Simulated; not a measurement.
Input of a run:

Contents of input.yaml:

```yaml
crystal:
  lattice:
    - [-1.681, 1.681, 6.4915]
    - [1.681, -1.681, 6.4915]
    - [1.681, 1.681, -6.4915]
  atoms:
    - { symbol: Bi, position: [0.637, 0.637, 0.0] }
    - { symbol: Bi, position: [0.363, 0.363, 0.0] }
    - { symbol: Pd, position: [0.0, 0.0, 0.0] }
hamiltonian:
  xc: revpbe
  pseudopotentials: { kind: paw }
kpoints:
  mp_grid: { grid: [11, 11, 11] }
  band_path:
    path:
      - [[0.0, 0.0, 0.0], [0.0, 0.0, 0.5], [-0.0335285914, 0.0335285914, 0.5], [-0.2667642957, 0.2667642957, 0.2667642957], [0.0, 0.0, 0.0], [0.5, 0.5, -0.5], [0.2667642957, 0.7332357043, -0.2667642957], [0.0, 0.5, 0.0], [0.25, 0.25, 0.25], [0.5, 0.5, -0.0335285914], [0.5, 0.5, -0.5]]
      - [[0.0, 0.0, 0.5], [0.25, 0.25, 0.25]]
    npoints: 14
scf:
  occupations: { method: fermi_dirac, width: 0.05 }
  n_extra_bands: 7
output:
  forces: true
  stress: true
  eigenvalues: true
  fatbands: true
```

Potentials or basis: built-in PAW.

Launch:

```sh
$ dft run input.yaml --threads 2 --pin off --max-ram 5632MiB --backend cpu --events-out ev --progress --plain --runs-dir out
```

**Question.** What does it give for the largest force?

**Answer.** 0.183 eV/Å.

**Question.** Estimate the pressure.

**Answer.** 4.6 GPa.

**Question.** Predict the band gap on the k mesh.

**Answer.** None (metal or under the smearing width).

Levels at the corners of the path, in eV from the Fermi level:
```csv
point,band 22,band 23,band 24,band 25,band 26,band 27
Γ,-2.56,1.68,2.51,2.51,3.16,3.16
X,-2.86,-1.95,-0.99,0.44,1.02,1.09
Y,-2.75,-1.95,-1.12,0.46,1.10,1.24
S,-2.81,-2.68,-1.45,1.32,2.89,4.68
Γ,-2.56,1.68,2.51,2.51,3.16,3.16
Z,-2.56,-1.67,1.56,1.56,4.70,4.70
S1,-2.81,-2.68,-1.45,1.32,2.89,4.68
N,-2.80,-2.19,-1.76,1.04,4.48,4.57
P,-2.89,-1.95,-0.31,-0.31,1.02,1.07
Y1,-2.75,-1.95,-1.12,0.46,1.10,1.24
Z,-2.56,-1.67,1.56,1.56,4.70,4.70
X,-2.86,-1.95,-0.99,0.44,1.02,1.09
P,-2.89,-1.95,-0.31,-0.31,1.02,1.07
```

Caveat: spin-orbit coupling is left out, which moves the levels of the heavy elements; the PAW data sets come from PBE, with cores solved anew for the run's functional, which leaves a small shift of forces and pressure.

Timing: the revPBE band structure behind this (3 atoms in its input) took 12 s on 2 threads of Arm Neoverse V2, with a peak memory of 0.47 GiB. The host was shared, so the time is rough. The program was a development build.
